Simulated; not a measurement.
# AlN: the change of phonon entropy and phonon heat capacity with temperature

Harmonic phonon free energy (zero-point part included), entropy and heat capacity at constant volume from interpolated force constants; periodic cell, basis, potentials, k mesh and filling as listed. The results are calculated, by an electronic-structure code.

Structure of every row (space group Fm-3m, No. 225):
```
cell vectors (Å)
   0.0000     1.9690     1.9690
   1.9690     0.0000     1.9690
   1.9690     1.9690     0.0000
atoms (fractions of the cell vectors)
Al  0.00000  0.00000  0.00000
N   0.50000  0.50000  0.50000
```

Settings of every row: functional PBE; dispersion none; potentials PAW; wave cutoff 420 eV; density cutoff 1680 eV; k mesh 8x8x8; k shift 0x0x0; occupations fixed; smearing width 0 eV; spin none; SCF threshold exponent -7; phonon method finite displacements; phonon supercell 2x2x2; dipole term of polar modes left out.

Limits: no field term in a polar crystal; small supercell for force constants; volume not checked for rest.

| row | temperature (K) | phonon entropy (k_B/atom) | phonon heat capacity (k_B/atom) | phonon free energy (meV/atom) |
| --- | --- | --- | --- | --- |
| 1 | 200 | 0.471 | 1.074 | 98.04 |
| 2 | 300 | 1.05 | 1.775 | 91.52 |
| 3 | 400 | 1.623 | 2.194 | 79.98 |
| 4 | 500 | 2.141 | 2.441 | 63.72 |
| 5 | 600 | 2.601 | 2.594 | 43.24 |
| 6 | 700 | 3.009 | 2.693 | 19.04 |
| 7 | 800 | ? | ? | ? |
| 8 | 900 | 3.701 | 2.808 | -38.99 |
| 9 | 1000 | 3.999 | 2.843 | -72.18 |

Question: what phonon entropy and phonon heat capacity should row 7 give?

Worked fit of phonon entropy. Entropy rises as the heat capacity times the change of ln T, so take t = ln(T / 300 K). The shown rows have t = -0.4055, 0, 0.2877, 0.5108, 0.6931, 0.8473, 1.0986, 1.204. Least squares give phonon entropy = 1.0828 + 1.77919 × t + 0.54924 × t² k_B/atom; a straight line predicts inner rows, each left out in turn, worse (root mean square 0.13 against 0.027 k_B/atom). The rows lie off it by 0.019, -0.033, -0.017, 0.006, 0.021, 0.024, 0.001, -0.022 (root mean square 0.02 k_B/atom), a smooth pattern that one more power would take up: the form is only approximate. The slope at t = 0, 1.78 k_B/atom, estimates the heat capacity at 300 K. The withheld row has t = 0.9808, so the fit gives 1.0828 + 1.77919 × (0.9808) + 0.54924 × (0.9808)² = 3.356 k_B/atom.

The calculation gave 3.373 k_B/atom. The fit lies 0.017 k_B/atom (0.48 % of the column's range) below it; its largest miss of a shown row is 0.033 k_B/atom.

Worked fit of phonon heat capacity. At high temperature a harmonic heat capacity falls short of its limit by a term in 1/T², so take t = (100 K / T)². The shown rows have t = 0.25, 0.11111, 0.0625, 0.04, 0.02778, 0.02041, 0.01235, 0.01. Least squares give phonon heat capacity = 2.9608 − 13.5211 × t + 23.939 × t² k_B/atom; a straight line predicts inner rows, each left out in turn, worse (root mean square 0.13 against 0.028 k_B/atom). The rows lie off it by -0.003, 0.021, -0.015, -0.017, -0.010, -0.002, 0.011, 0.015 (root mean square 0.013 k_B/atom), a smooth pattern that one more power would take up: the form is only approximate. The constant, 2.9608 k_B/atom, is to be held against the harmonic limit of 3 k_B an atom. The withheld row has t = 0.01562, so the fit gives 2.9608 − 13.5211 × (0.01562) + 23.939 × (0.01562)² = 2.755 k_B/atom.

The calculation gave 2.76 k_B/atom. The fit lies 0.005 k_B/atom (0.28 % of the column's range) below it; its largest miss of a shown row is 0.021 k_B/atom.

The other values of row 7: phonon free energy -8.48 meV/atom.

Cost: the run behind this (2 atoms in its input) needed 13 s of wall time on one thread of Arm Neoverse V1. The host was shared with other jobs. The program was a development build.
